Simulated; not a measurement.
A crystal relaxed with r2SCAN has space group I-42m (No. 121) and a = 6.561 Å, c = 7.825 Å.

| atom | site | x | y | z |
| --- | --- | --- | --- | --- |
| Xx | 4d | 0.0000 | 0.5000 | 0.2500 |
| Sr | 2a | 0.0000 | 0.0000 | 0.0000 |
| Ge | 2b | 0.0000 | 0.0000 | 0.5000 |
| S | 8i | 0.1958 | 0.8042 | 0.3379 |

With r2SCAN the gap is 2.56 eV and direct, at M. HSE06 gives a direct gap of 3.24 eV at M. PBE gives a direct gap of 2.19 eV at M. Meshes: r2SCAN 6×6×6, HSE06 4×4×4, PBE 6×6×6. r2SCAN's ε∞ is 4.6 along x and y, 4.5 along z.

Question: Which element is Xx?
A. Cu
B. Na
C. H
D. Li

Answer: D. Xx is Li: an 8-atom cell of SrLi2GeS4 from a published structure. Around Li lie 4 S at 2.47 Å; around Sr lie 8 S at 3.09–3.21 Å; around Ge lie 4 S at 2.22 Å; around S lie 1 Ge at 2.22 Å and 2 Li at 2.47 Å and 2 Sr at 3.09–3.21 Å.

No spin polarisation; the structure comes from an open crystallographic database, the properties from the calculation.

The runs are scalar-relativistic, without spin-orbit coupling.

The meshes of the hybrids are coarse, so their gaps aren't converged to the digits shown.

For a response run the program warns that the ground state's bands aren't all converged, so ε∞ carries an extra error.
